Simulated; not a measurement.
**AlGaN2: a sublattice displacement scan**

The task, for AlGaN2: measure how stiffly every Ga atom is held.

Computed with an electronic-structure code (DFT LDA, scalar-relativistic, plane waves, PAW, unless a step's input says otherwise).

### 1 The system as given

The structure is trigonal, space group P3m1 (No. 156). Conventional cell: a = 3.119 Å, b = 3.119 Å, c = 5.052 Å, α = 90.00°, β = 90.00°, γ = 120.00°. Al (site symmetry 3m) is surrounded by 4 N at 1.88 to 1.89 Å. Around Ga (site symmetry 3m) lie 4 N at 1.92 to 1.94 Å. N (site symmetry 3m) is surrounded by 3 Al at 1.89 Å and 1 Ga at 1.94 Å. N (site symmetry 3m) has 1 Al at 1.88 Å and 3 Ga at 1.92 Å as nearest neighbours.

Coordinates:

```
CELL_PARAMETERS angstrom
3.11940 0.00000 0.00000
-1.55970 2.70148 0.00000
0.00000 0.00000 5.05209
ATOMIC_POSITIONS crystal
Al 0.00000 0.00000 0.99952
Ga 0.66667 0.33333 0.49720
N 0.66667 0.33333 0.11284
N 0.00000 0.00000 0.62684
```

It goes back to an entry of the Materials Project, which need not be the stable form.

It is the result of an earlier relaxation at this level (volume 10.64 Å³/atom; gap on the mesh: 3.09 eV).

### 2 Zero of energy

Reference values: F = -4971.9219 eV; pressure 0.00 GPa; largest force 0.001 eV/Å; gap on the mesh 3.09 eV. It was computed beforehand with the settings of the runs below.

### 3 The scan: a sublattice displacement scan

Every Ga atom is moved by x along the Cartesian unit vector (0.577, 0.577, 0.577); the cell and all other atoms stay fixed. Forces below are components along that vector, summed over the moved atoms.

### 4 x = -0.300 Å

File input.yaml:

```yaml
crystal:
  lattice:
    - [3.1194020563, 0.0, 0.0]
    - [-1.5597010281, 2.7014814254, 0.0]
    - [0.0, 0.0, 5.0520926586]
  atoms:
    - { symbol: Al, position: [0.0, 0.0, 0.9995151838] }
    - { symbol: Ga, position: [0.5790841506, 0.2692184817, 0.4629198644] }
    - { symbol: "N", position: [0.6666666667, 0.3333333333, 0.112842996] }
    - { symbol: "N", position: [0.0, 0.0, 0.6268381368] }
basis:
  ecutwfc: 420
kpoints:
  mp_grid: { grid: [12, 12, 6] }
hamiltonian:
  xc: lda
scf:
  occupations: { method: gaussian, width: 0.05 }
output:
  forces: true
  stress: true
  eigenvalues: true
  write_density: true
  write_potential: true
  elf: true
  volumetric_format: npy
```

On the command line:

```bash
$ dft run input.yaml --threads 1 --pin off --max-ram 2560MiB --backend cpu --events-out ev --progress --plain --runs-dir out
```

What it wrote:

```text
Warning: RAYON_NUM_THREADS=1 ignored (pool sized by the plan → 1); use --threads N
Engine: dft, x86_64-unknown-linux-gnu
Pseudopotentials: kind: paw
Pseudopotential: Al, paw, valence charge 3, recommended cutoff 420 eV (normal), Al.paw
Pseudopotential: Ga, paw, valence charge 13, recommended cutoff 420 eV (normal), Ga.paw
Pseudopotential: N, paw, valence charge 5, recommended cutoff 420 eV (normal), N.paw
Functional definition: SPW92
  exchange = slater_x
  correlation = pw_c
Crystal: 4 atoms, lattice volume = 42.574 Å³
Basis set: ecut = 420 eV, 833 PW (Γ)
Bands: 17, of which v1, the nominal top of the filled ones, is band 13 counted from 1 (12 counted from 0)
Symmetry: 1 space group operations
Space group: P1 (ITA 1), of the structure as read, at distance tolerance 3.5e-5 Å
k-points: 436 of 864 (time reversal used)
Non-local potential: Al, projectors of the file, l = 0: 2, l = 1: 2, l = 2: 1
Non-local potential: Ga, projectors of the file, l = 0: 2, l = 1: 2, l = 2: 3, l = 3: 1
Non-local potential: N, projectors of the file, l = 0: 2, l = 1: 2, l = 2: 1
PAW form: soft (Blöchl's): semilocal exchange-correlation on the pseudo side does not see the compensation charge
PAW frozen core: Al, regenerated for the run's functional, and the local potential with it (the file was generated under x = pbe(κ = 0.804, μ = 0.2195149727645171), c = pbe(β = 0.06672455060314922))
PAW frozen core: Ga, regenerated for the run's functional, and the local potential with it (the file was generated under x = pbe(κ = 0.804, μ = 0.2195149727645171), c = pbe(β = 0.06672455060314922))
PAW frozen core: N, regenerated for the run's functional, and the local potential with it (the file was generated under x = pbe(κ = 0.804, μ = 0.2195149727645171), c = pbe(β = 0.06672455060314922))
PAW one-centre angular grid: Al, 110 points (default); XC on 64 Gauss nodes
PAW one-centre angular grid: Ga, 590 points (default); XC on 64 Gauss nodes
PAW one-centre angular grid: N, 110 points (default); XC on 64 Gauss nodes
Initial density: superposition of atomic densities (neutral atoms: chi_scale 0, normalization atom), corrected by the library's trained network
Initial wavefunctions: pseudopotential atomic-orbital guess
Functional: x = slater, c = lda
SCF iter   1: F=—  HF=-4971.233564 eV  |F-HF|=—  |Δ(HF+E_count)|=         —  Δρ=1.14e-2  dr2=5.77e-2  ethr=1.77e-3  ⟨swp⟩=5.2  Hψ=37690  notcnv=0
preconditioner: auto → none  [insulator: Δε(μ)=2.185 eV  Ē_g=15.527 eV  σ=0.050 eV  W_gap=1.00  n_scr=10 (ndim 8)  ℏωp=29.0 eV  f_vac=0.000  D(μ)=0.00/eV (n_scr^D=0)  ε∞_Penn≈4.5]
SCF iter   2: F=—  HF=-4971.216979 eV  |F-HF|=—  |Δ(HF+E_count)|=   1.66e-2  Δρ=3.04e-3  dr2=3.08e-3  ethr=2.22e-4  ⟨swp⟩=2.7  Hψ=15159  notcnv=0
SCF iter   3: F=—  HF=-4971.215931 eV  |F-HF|=—  |Δ(HF+E_count)|=   1.05e-3  Δρ=1.10e-3  dr2=2.12e-4  ethr=1.18e-5  ⟨swp⟩=2.5  Hψ=11600  notcnv=0
SCF iter   4: F=—  HF=-4971.215873 eV  |F-HF|=—  |Δ(HF+E_count)|=   5.87e-5  Δρ=2.08e-4  dr2=1.46e-5  ethr=8.16e-7  ⟨swp⟩=2.4  Hψ=13149  notcnv=0
SCF iter   5: F=—  HF=-4971.215856 eV  |F-HF|=—  |Δ(HF+E_count)|=   1.62e-5  Δρ=5.34e-5  dr2=7.36e-7  ethr=5.62e-8  ⟨swp⟩=2.0  Hψ=13080  notcnv=0
SCF iter   6: F=—  HF=-4971.215856 eV  |F-HF|=—  |Δ(HF+E_count)|=   1.78e-8  Δρ=1.17e-5  dr2=1.80e-7  ethr=3.85e-10  ⟨swp⟩=9.0  Hψ=57766  notcnv=0
SCF iter   7: F=-4971.215856 eV  HF=-4971.215856 eV  |F-HF|=2.78e-10  |Δ(HF+E_count)|=   6.18e-8  Δρ=2.36e-6  dr2=1.36e-9  ethr=3.85e-10  ⟨swp⟩=8.4  Hψ=43343  notcnv=0
SCF 1 converged in 7 iterations: F = -4971.215856 eV  dr2 = 1.36e-9
SCF converged after 7 iterations
Free energy (F): -4971.215856 eV
Harris-Foulkes:  -4971.215856 eV  (|F-HF|=2.78e-10)
Internal energy: -4971.215856 eV  (E = F + TS)
E sigma→0 (E₀):  -4971.215856 eV
Fermi energy:    10.571739 eV
--- Per-component energies (eV) ---
  E_band       = 0.684642
  E_kinetic    = 408.505437
  E_local      = -2557.985366  (includes V_loc(G=0)·N_el)
  E_nonlocal   = 534.957797
  E_hartree    = 1160.896188
  E_xc         = -229.547659
  E_vxc        = -243.168139  (∫ρ·V_xc dr)
  E_paw        = -2595.951167  (= ΣΔE_a)
  E_vpaw       = -463.418068  (= ΣTr[D̂ρ^β])
  E_aug_tail   = 0.000039  (compensation charges beyond the density's cutoff)
  E_ewald      = -1694.035410
  E_core_change = 1.944285  (= ΣΔE_core)
  E_smearing   = -0.000000  (= −TS)
  E_closure    = 0.000000  (closes the sum)
  Σ components = -4971.215856   (vs F -4971.215856, Δ=0.00e0)
--- Forces (eV/Å), atoms counted from 1 ---
  atom   1  Al    -0.13583951    -0.09213516    -1.60044578
  atom   2  Ga     2.60379030     1.62438642     3.58983208
  atom   3  N      0.02412482    -0.00579180    -1.84469752
  atom   4  N     -2.49207263    -1.52645814    -0.14467143
  max |Σ_I F_I| component: 1.74e-5 eV/Å
--- Stress (GPa, compression-positive) ---
        4.691437       5.135277      -7.461748
        5.135277      -2.667115      -4.592058
       -7.461748      -4.592059      13.023439
  P = ⅓ Tr σ = 5.0159 GPa (50.159 kbar)
--- Band table (eV; the first three rows and the last of 436) ---
  k-point 0: bands = ["-7.5060", "-5.8582", "-4.6244", "-4.5950", "-4.4588", "-4.4403", "-3.4779", "1.4882", "6.8250", "6.9494", "8.1547", "8.8869", "9.4659", "11.6776", "14.0122", "18.2436", "18.6513"]
  k-point 1: bands = ["-7.4247", "-5.9087", "-4.6229", "-4.5915", "-4.4588", "-4.4406", "-3.6902", "1.9412", "6.8543", "6.9632", "7.5728", "8.7945", "9.4510", "12.1945", "14.0704", "18.0783", "18.6579"]
  k-point 2: bands = ["-7.2239", "-6.0537", "-4.6196", "-4.5768", "-4.4579", "-4.4407", "-4.0654", "3.0200", "6.3096", "6.9241", "6.9939", "8.6850", "9.4218", "13.1127", "14.1479", "17.7757", "18.7213"]
  k-point 435: bands = ["-6.1274", "-5.7560", "-4.6224", "-4.5795", "-4.3831", "-3.7611", "-2.7462", "2.1561", "2.4718", "6.0397", "6.4024", "6.7580", "7.9458", "12.9276", "13.3699", "16.0480", "17.8002"]
```

Run time: 2.3 min. Hardware: 1 thread of AMD EPYC (Zen 3), shared host; peak memory 0.6 GiB.

Density in a lattice plane of the grid's cell (edges 3.12 and 5.05 Å, at 0.000 of the third edge), which holds Al and N.

Values in e/Å³, 12 rows by 8 columns:
```
0.11 0.13 0.17 0.16 0.15 0.16 0.16 0.13
0.55 0.42 0.21 0.10 0.07 0.10 0.21 0.41
1.79 1.13 0.40 0.14 0.08 0.14 0.39 1.12
3.64 2.62 0.77 0.26 0.16 0.24 0.73 2.60
3.45 2.68 0.94 0.46 0.36 0.36 0.81 2.57
1.34 1.05 0.68 0.75 0.71 0.46 0.49 0.93
0.32 0.33 0.40 0.67 0.67 0.38 0.24 0.27
0.11 0.14 0.21 0.32 0.34 0.22 0.14 0.11
0.10 0.12 0.18 0.26 0.30 0.24 0.15 0.11
0.12 0.17 0.27 0.39 0.45 0.38 0.26 0.16
0.07 0.13 0.32 0.46 0.53 0.46 0.32 0.13
0.06 0.08 0.24 0.32 0.34 0.32 0.23 0.08
```
Columns run along the first of these edges and rows up along the second, over one cell in 8 and 12 even steps from the bottom left corner. Atoms in the plane (fractional): Al at (0.00, 1.00), N at (0.00, 0.63).

ELF in the same plane.

Ten even steps from ' ' (0.01) to '@' (0.89):
```
      ..--==++++++==--..    
..........::::::::::........
%%%%**==::..      ..::==**%%
@@@@@@##==..      ..==##@@@@
@@@@@@%%++::..  ..::++%%@@@@
**##%%%%**==......==##%%%%##
  --##%%##==::..::==##%%##--
..--##%%**--::..::==##@@##--
++##%%%%++--::::::--**%%%%##
%%%%%%**--::::::::::==##%%%%
####**==::::::::::::--++**##
====--::::::::::::::::::----
........::::::::::..........
    ....::::::::::::....    
    ..::----======--::....  
  ..::--==++******++==--::..
    ::==**##########**++::  
    ..++##%%%%%%%%%%##++..  
      ==##%%%%%%%%%%##==    
      ::**##########**::    
```
Columns run along the first of these edges and rows up along the second, over one cell in 14 and 20 even steps from the bottom left corner. Atoms in the plane (fractional): Al at (0.00, 1.00), N at (0.00, 0.63).

Both are smooth fields of the valence electrons: close to the nuclei they are not physical.

Maxima of ELF outside the ion cores: 0.90 on the N–Al line, 0.7 Å from N; 0.84 on the N–Ga line, 0.7 Å from N; 0.82 in the shell around N, 0.6 Å from N.

### 5 x = 0.225 Å

Changes to input.yaml since step 4:

```diff
@@ -7,3 +7,3 @@
     - { symbol: Al, position: [0.0, 0.0, 0.9995151838] }
-    - { symbol: Ga, position: [0.5790841506, 0.2692184817, 0.4629198644] }
+    - { symbol: Ga, position: [0.7323535537, 0.3814194721, 0.5229165651] }
     - { symbol: "N", position: [0.6666666667, 0.3333333333, 0.112842996] }
@@ -22,5 +22 @@
   eigenvalues: true
-  write_density: true
-  write_potential: true
-  elf: true
-  volumetric_format: npy
```

On the command line:

```bash
$ dft run input.yaml --threads 1 --pin off --max-ram 2560MiB --backend cpu --events-out ev --progress --plain --runs-dir out
```

What it wrote, shortened:

```text
Warning: RAYON_NUM_THREADS=1 ignored (pool sized by the plan → 1); use --threads N
[...]
[... 5 set-up lines as earlier in the session ...]
[...]
Crystal: 4 atoms, lattice volume = 42.574 Å³
Basis set: ecut = 420 eV, 833 PW (Γ)
Bands: 17, of which v1, the nominal top of the filled ones, is band 13 counted from 1 (12 counted from 0)
[... 2 set-up lines as earlier in the session ...]
k-points: 436 of 864 (time reversal used)
[...]
SCF iter   1: F=—  HF=-4971.514360 eV  |F-HF|=—  |Δ(HF+E_count)|=         —  Δρ=1.15e-2  dr2=5.92e-2  ethr=1.77e-3  ⟨swp⟩=5.2  Hψ=37269  notcnv=0
[...]
SCF iter   6: F=-4971.496253 eV  HF=-4971.496253 eV  |F-HF|=5.21e-8  |Δ(HF+E_count)|=   6.17e-8  Δρ=1.25e-5  dr2=7.17e-8  ethr=3.85e-10  ⟨swp⟩=5.7  Hψ=36047  notcnv=0
[...]
SCF converged after 6 iterations
Free energy (F): -4971.496253 eV
[...]
E sigma→0 (E₀):  -4971.496253 eV
Fermi energy:    10.025630 eV
[...]
--- Forces (eV/Å), atoms counted from 1 ---
  atom   1  Al     0.05408113     0.07746561     1.05275257
  atom   2  Ga    -1.42255452    -2.57211284    -2.57599595
  atom   3  N      0.17824766     0.16837854     0.41371972
  atom   4  N      1.19024965     2.32629895     1.10937514
[...]
--- Stress (GPa, compression-positive) ---
       -0.135128      -5.376170       1.533226
       -5.376170      13.696641       3.813265
        1.533226       3.813262      -2.476132
  P = ⅓ Tr σ = 3.6951 GPa (36.951 kbar)
--- Band table (eV; the first three rows and the last of 436) ---
  k-point 0: bands = ["-7.6345", "-5.8002", "-5.1560", "-5.0257", "-4.7521", "-4.7440", "-3.6180", "1.9213", "7.1405", "7.7702", "8.2228", "8.5050", "8.5605", "11.4908", "14.2600", "18.2200", "18.5406"]
[...]
```

It took 67 s on 1 thread of AMD EPYC (Zen 3), shared host; peak memory 0.61 GiB.

### 6 At x = -0.150 Å

Changes to input.yaml since step 5:

```diff
@@ -7,3 +7,3 @@
     - { symbol: Al, position: [0.0, 0.0, 0.9995151838] }
-    - { symbol: Ga, position: [0.7323535537, 0.3814194721, 0.5229165651] }
+    - { symbol: Ga, position: [0.6228754086, 0.3012759075, 0.4800617789] }
     - { symbol: "N", position: [0.6666666667, 0.3333333333, 0.112842996] }
```

On the command line:

```bash
$ dft run input.yaml --threads 1 --pin off --max-ram 2560MiB --backend cpu --events-out ev --progress --plain --runs-dir out
```

What it wrote, shortened:

```text
Warning: RAYON_NUM_THREADS=1 ignored (pool sized by the plan → 1); use --threads N
[...]
[... 5 set-up lines as earlier in the session ...]
[...]
Crystal: 4 atoms, lattice volume = 42.574 Å³
Basis set: ecut = 420 eV, 833 PW (Γ)
Bands: 17, of which v1, the nominal top of the filled ones, is band 13 counted from 1 (12 counted from 0)
[... 2 set-up lines as earlier in the session ...]
k-points: 436 of 864 (time reversal used)
[...]
SCF iter   1: F=—  HF=-4971.758166 eV  |F-HF|=—  |Δ(HF+E_count)|=         —  Δρ=1.17e-2  dr2=6.15e-2  ethr=1.77e-3  ⟨swp⟩=5.1  Hψ=37168  notcnv=0
[...]
SCF iter   7: F=-4971.739304 eV  HF=-4971.739305 eV  |F-HF|=1.34e-9  |Δ(HF+E_count)|=   4.33e-8  Δρ=2.61e-6  dr2=2.60e-9  ethr=3.85e-10  ⟨swp⟩=4.0  Hψ=25218  notcnv=0
[...]
SCF converged after 7 iterations
Free energy (F): -4971.739304 eV
[...]
E sigma→0 (E₀):  -4971.739304 eV
Fermi energy:    10.349553 eV
[...]
--- Forces (eV/Å), atoms counted from 1 ---
  atom   1  Al    -0.05587327    -0.04556857    -0.76382019
  atom   2  Ga     1.32854702     1.02262730     1.80820982
  atom   3  N     -0.05468581    -0.06097685    -0.74179293
  atom   4  N     -1.21798726    -0.91608174    -0.30257441
[...]
--- Stress (GPa, compression-positive) ---
        1.629347       2.792264      -3.007375
        2.792264      -3.015894      -2.186465
       -3.007376      -2.186467       5.055314
  P = ⅓ Tr σ = 1.2229 GPa (12.229 kbar)
--- Band table (eV; the first three rows and the last of 436) ---
  k-point 0: bands = ["-7.2220", "-5.8804", "-4.6521", "-4.6229", "-4.4046", "-4.3989", "-3.4958", "1.6232", "7.1289", "7.2256", "8.3257", "8.6573", "9.0154", "11.6837", "14.1182", "18.3086", "18.8621"]
[...]
```

Wall time 81 s (1 thread of AMD EPYC (Zen 3), shared host); peak memory 0.61 GiB.

### 7 x = 0.075 Å

Changes to input.yaml since step 6:

```diff
@@ -7,3 +7,3 @@
     - { symbol: Al, position: [0.0, 0.0, 0.9995151838] }
-    - { symbol: Ga, position: [0.6228754086, 0.3012759075, 0.4800617789] }
+    - { symbol: Ga, position: [0.6885622957, 0.3493620462, 0.5057746506] }
     - { symbol: "N", position: [0.6666666667, 0.3333333333, 0.112842996] }
```

On the command line:

```bash
$ dft run input.yaml --threads 1 --pin off --max-ram 2560MiB --backend cpu --events-out ev --progress --plain --runs-dir out
```

What it wrote, shortened:

```text
[...]
SCF converged after 6 iterations
Free energy (F): -4971.874924 eV
[...]
E sigma→0 (E₀):  -4971.874924 eV
Fermi energy:    10.068255 eV
[...]
--- Forces (eV/Å), atoms counted from 1 ---
  atom   1  Al     0.02158082     0.02409980     0.36066479
  atom   2  Ga    -0.59084471    -0.69579458    -0.88796586
  atom   3  N      0.05417545     0.05294003     0.22846364
  atom   4  N      0.51509518     0.61876201     0.29867273
[...]
--- Stress (GPa, compression-positive) ---
       -0.344754      -1.597766       0.907428
       -1.597766       3.161571       1.145940
        0.907428       1.145938      -1.392584
  P = ⅓ Tr σ = 0.4747 GPa (4.747 kbar)
--- Band table (eV; the first three rows and the last of 436) ---
  k-point 0: bands = ["-7.2625", "-5.8567", "-4.8646", "-4.8308", "-4.5336", "-4.5323", "-3.5732", "1.8162", "7.4257", "7.5424", "8.3565", "8.4643", "8.5425", "11.5940", "14.2130", "18.2956", "18.9055"]
[...]
```

Wall time 70 s (1 thread of AMD EPYC (Zen 3), shared host); peak memory 0.61 GiB.

### 8 Point x = 0.300 Å

Changes to input.yaml since step 7:

```diff
@@ -7,3 +7,3 @@
     - { symbol: Al, position: [0.0, 0.0, 0.9995151838] }
-    - { symbol: Ga, position: [0.6885622957, 0.3493620462, 0.5057746506] }
+    - { symbol: Ga, position: [0.7542491827, 0.397448185, 0.5314875224] }
     - { symbol: "N", position: [0.6666666667, 0.3333333333, 0.112842996] }
```

On the command line:

```bash
$ dft run input.yaml --threads 1 --pin off --max-ram 2560MiB --backend cpu --events-out ev --progress --plain --runs-dir out
```

What it wrote, shortened:

```text
[...]
SCF converged after 6 iterations
Free energy (F): -4971.164494 eV
[...]
E sigma→0 (E₀):  -4971.164494 eV
Fermi energy:    10.003631 eV
[...]
--- Forces (eV/Å), atoms counted from 1 ---
  atom   1  Al     0.06473695     0.10757982     1.38981564
  atom   2  Ga    -1.57684116    -3.81796526    -3.35252447
  atom   3  N      0.23762941     0.22086113     0.38636872
  atom   4  N      1.27450680     3.48956811     1.57621086
[...]
--- Stress (GPa, compression-positive) ---
        0.325757      -7.678769       1.279108
       -7.678769      21.241004       5.392770
        1.279108       5.392768      -2.303630
  P = ⅓ Tr σ = 6.4210 GPa (64.210 kbar)
--- Band table (eV; the first three rows and the last of 436) ---
  k-point 0: bands = ["-7.9026", "-5.7817", "-5.3322", "-5.1464", "-4.8948", "-4.8841", "-3.6296", "1.9630", "6.8702", "7.8587", "8.2540", "8.5216", "8.5682", "11.4390", "14.2872", "18.1630", "18.3922"]
[...]
```

It took 64 s on 1 thread of AMD EPYC (Zen 3), shared host; peak memory 0.61 GiB.

### 9 x = -0.225 Å

Changes to input.yaml since step 8:

```diff
@@ -7,3 +7,3 @@
     - { symbol: Al, position: [0.0, 0.0, 0.9995151838] }
-    - { symbol: Ga, position: [0.7542491827, 0.397448185, 0.5314875224] }
+    - { symbol: Ga, position: [0.6009797796, 0.2852471946, 0.4714908217] }
     - { symbol: "N", position: [0.6666666667, 0.3333333333, 0.112842996] }
```

On the command line:

```bash
$ dft run input.yaml --threads 1 --pin off --max-ram 2560MiB --backend cpu --events-out ev --progress --plain --runs-dir out
```

What it wrote, shortened:

```text
[...]
SCF converged after 7 iterations
Free energy (F): -4971.517264 eV
[...]
E sigma→0 (E₀):  -4971.517264 eV
Fermi energy:    10.467495 eV
[...]
--- Forces (eV/Å), atoms counted from 1 ---
  atom   1  Al    -0.09210558    -0.06833337    -1.17196029
  atom   2  Ga     1.99048920     1.37397783     2.70761854
  atom   3  N     -0.03661297    -0.05206570    -1.25262412
  atom   4  N     -1.86176895    -1.25357812    -0.28301510
[...]
--- Stress (GPa, compression-positive) ---
        2.990453       4.017539      -5.074344
        4.017539      -3.174521      -3.341480
       -5.074344      -3.341482       8.682626
  P = ⅓ Tr σ = 2.8329 GPa (28.329 kbar)
--- Band table (eV; the first three rows and the last of 436) ---
  k-point 0: bands = ["-7.3405", "-5.8684", "-4.6261", "-4.5976", "-4.4182", "-4.4064", "-3.4817", "1.5553", "6.9790", "7.0945", "8.2467", "8.7588", "9.2473", "11.6877", "14.0701", "18.2830", "18.7570"]
[...]
```

Run time: 72 s. Hardware: 1 thread of AMD EPYC (Zen 3), shared host; peak memory 0.61 GiB.

### 10 x = 0.150 Å

Changes to input.yaml since step 9:

```diff
@@ -7,3 +7,3 @@
     - { symbol: Al, position: [0.0, 0.0, 0.9995151838] }
-    - { symbol: Ga, position: [0.6009797796, 0.2852471946, 0.4714908217] }
+    - { symbol: Ga, position: [0.7104579247, 0.3653907591, 0.5143456079] }
     - { symbol: "N", position: [0.6666666667, 0.3333333333, 0.112842996] }
```

On the command line:

```bash
$ dft run input.yaml --threads 1 --pin off --max-ram 2560MiB --backend cpu --events-out ev --progress --plain --runs-dir out
```

What it wrote, shortened:

```text
Warning: RAYON_NUM_THREADS=1 ignored (pool sized by the plan → 1); use --threads N
[...]
[... 5 set-up lines as earlier in the session ...]
[...]
Crystal: 4 atoms, lattice volume = 42.574 Å³
Basis set: ecut = 420 eV, 833 PW (Γ)
Bands: 17, of which v1, the nominal top of the filled ones, is band 13 counted from 1 (12 counted from 0)
[... 2 set-up lines as earlier in the session ...]
k-points: 436 of 864 (time reversal used)
[...]
SCF iter   1: F=—  HF=-4971.751724 eV  |F-HF|=—  |Δ(HF+E_count)|=         —  Δρ=1.16e-2  dr2=6.03e-2  ethr=1.77e-3  ⟨swp⟩=5.2  Hψ=37106  notcnv=0
[...]
SCF iter   6: F=-4971.733219 eV  HF=-4971.733219 eV  |F-HF|=5.91e-8  |Δ(HF+E_count)|=   7.59e-8  Δρ=1.18e-5  dr2=7.94e-8  ethr=3.85e-10  ⟨swp⟩=5.7  Hψ=36094  notcnv=0
[...]
SCF converged after 6 iterations
Free energy (F): -4971.733219 eV
[...]
E sigma→0 (E₀):  -4971.733219 eV
Fermi energy:    10.048253 eV
[...]
--- Forces (eV/Å), atoms counted from 1 ---
  atom   1  Al     0.03959126     0.04977506     0.71062775
  atom   2  Ga    -1.07918892    -1.54312734    -1.75032358
  atom   3  N      0.11560430     0.11097191     0.36379739
  atom   4  N      0.92400883     1.38239826     0.67573588
[...]
--- Stress (GPa, compression-positive) ---
       -0.368291      -3.372462       1.415570
       -3.372462       7.694344       2.403387
        1.415570       2.403385      -2.203478
  P = ⅓ Tr σ = 1.7075 GPa (17.075 kbar)
--- Band table (eV; the first three rows and the last of 436) ---
  k-point 0: bands = ["-7.4182", "-5.8277", "-4.9988", "-4.9204", "-4.6308", "-4.6263", "-3.5986", "1.8720", "7.3377", "7.6629", "8.2453", "8.4833", "8.5522", "11.5443", "14.2361", "18.2637", "18.7173"]
[...]
```

Wall time 68 s (1 thread of AMD EPYC (Zen 3), shared host); peak memory 0.61 GiB.

### 11 All points together

The scan, with free energies counted from the undisturbed cell:

| x (Å) | ΔE (meV/cell) | force on the moved atoms (eV/Å) | pressure (GPa) | gap on the mesh (eV) |
| --- | --- | --- | --- | --- |
| -0.300 | 706.0 | 4.514 | 5.0 | 2.21 |
| -0.225 | 404.6 | 3.506 | 2.8 | 2.44 |
| -0.150 | 182.6 | 2.401 | 1.2 | 2.67 |
| 0.000 | 0.0 | 0.000 | 0.0 | 3.09 |
| 0.075 | 46.9 | -1.256 | 0.5 | 3.05 |
| 0.150 | 188.7 | -2.525 | 1.7 | 2.99 |
| 0.225 | 425.6 | -3.794 | 3.7 | 2.93 |
| 0.300 | 757.4 | -5.050 | 6.4 | 2.87 |

### 12 Outcome

```
                                                        quantity        value
force constant along x, from the points at -0.150, 0 and 0.075 Å  16.50 eV/Å²
```

**Reading.** Near the site the force constant is 16.50 eV/Å²; for the mass of Ga against a rigid frame that is a vibration of about 254 cm⁻¹. The step of 0.15 Å is wide, so anharmonic terms mix in. The undisturbed cell stays the lowest of the sampled points. The gap on the mesh stays between 2.21 and 3.09 eV.
